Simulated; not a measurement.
Before relaxation, H put at a bridge Ca-F site (CaF2, Fm-3m (No. 225), (1 1 1) face):

```xyz
10
Lattice="3.8331 0.0000 0.0000 -1.9165 3.3195 0.0000 0.0000 0.0000 26.8242" Properties=species:S:1:pos:R:3 pbc="T T T"
F     0.0000    0.0000    8.5000
Ca    1.9165    1.1065    9.2824
F     0.0000    2.2130   10.0648
F     1.9165    1.1065   11.6297
Ca    0.0000    2.2130   12.4093
F     0.0000    0.0000   13.1978
F     0.0000    2.2130   14.7485
Ca    0.0000    0.0000   15.5334
F     1.9165    1.1065   16.3351
H     1.9165    2.2130   17.2951
```

The calculation used DFT PBEsol, scalar-relativistic, plane waves, PAW. Settings: cutoff 420 eV, Γ-centred mesh 9×9×1 on the computed 10-atom cell, Gaussian smearing of 0.05 eV; collinear spin from starting moments 0 0 0 0 0 0 0 0 0 1 μB. A dipole correction removes the field between periodic images along c.

Atoms 1, 2, 3, 4 (counted from 1) are held. The cell is fixed. Force threshold 0.03 eV/Å.

```csv
step,E − E_final (eV),largest force (eV/Å)
1,0.366,1.138
2,0.223,0.730
3,0.124,0.685
4,0.048,0.142
5,0.025,0.086
6,0.012,0.073
7,0.005,0.079
8,0.002,0.017
9,0.002,0.017
10,0.001,0.018
11,0.000,0.014
12,0.000,0.014
```

(1) What is the final structure?

The end is the local minimum or symmetric point that this start leads to. The slab is only 7.8 Å thick, so the energy isn't converged with thickness.

Answers

(1)
```xyz
10
Lattice="3.8331 0.0000 0.0000 -1.9165 3.3195 0.0000 0.0000 0.0000 26.8242" Properties=species:S:1:pos:R:3 pbc="T T T"
F     0.0000    0.0000    8.5000
Ca    1.9165    1.1065    9.2824
F     0.0000    2.2130   10.0648
F     1.9165    1.1065   11.6297
Ca    0.0000    2.2131   12.4112
F     0.0000    0.0001   13.2001
F     0.0000    2.2121   14.7415
Ca    0.0000   -0.0011   15.5298
F     1.9165    1.1050   16.3300
H     1.9165    3.1172   18.5021
```

Cost: 1 run of about 26 core-minutes, on Arm Neoverse V2 (shared hosts).